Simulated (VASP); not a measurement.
Crystal: NiO2.

```xyz
3
Lattice="2.7988 0.0000 0.0000 -1.3994 2.4238 0.0000 0.0000 0.0000 4.6183" Properties=species:S:1:pos:R:3 pbc="T T T"
Ni    0.0000    0.0000    2.3091
O     0.0000    1.6159    1.3576
O     1.3994    0.8079    3.2607
```

The cell comes from a database or a generator and needn't be the stable form of this composition.

Base run:

```yaml
Program: VASP 6.6.1
Functional: PBE
Potentials_or_basis: VASP PAW PBE potentials, release 64 (Ni, O)
Cutoff: 520 eV
k_mesh: 11 × 11 × 6
Occupations: gaussian, width 0.02 eV
Spin: collinear spin, ferromagnetic start
Starting_moments: "[1.0, 0.0, 0.0] μB"
```

Its results: band gap on the k mesh 0.93 eV, indirect (least direct gap 1.19 eV); net moment 0.00 μB per cell.

Q: The run is repeated on the same cell with these changes: k mesh from 11 × 11 × 6 to 8 × 8 × 5; further incar settings from ALGO = Normal; EDIFF = 1e-06 to ALGO = Normal; EDIFF = 1e-08; IBRION = 8. What comes out?

A: Band gap on the k mesh 1.00 eV, indirect (least direct gap 1.22 eV); net moment 0.00 μB per cell.

Caveats: an odd mesh through Γ misses points on the zone boundary, where band edges often lie.

Run times: of two timed runs behind this (inputs of 3 atoms), the shorter needed 35 s of wall time and the longer 6.6 min, on one MPI rank of Intel Xeon 6975P-C (Granite Rapids). Launch command: `mpirun -np 1 vasp_std > vasp.out`. The hosts were shared, so the times are rough.
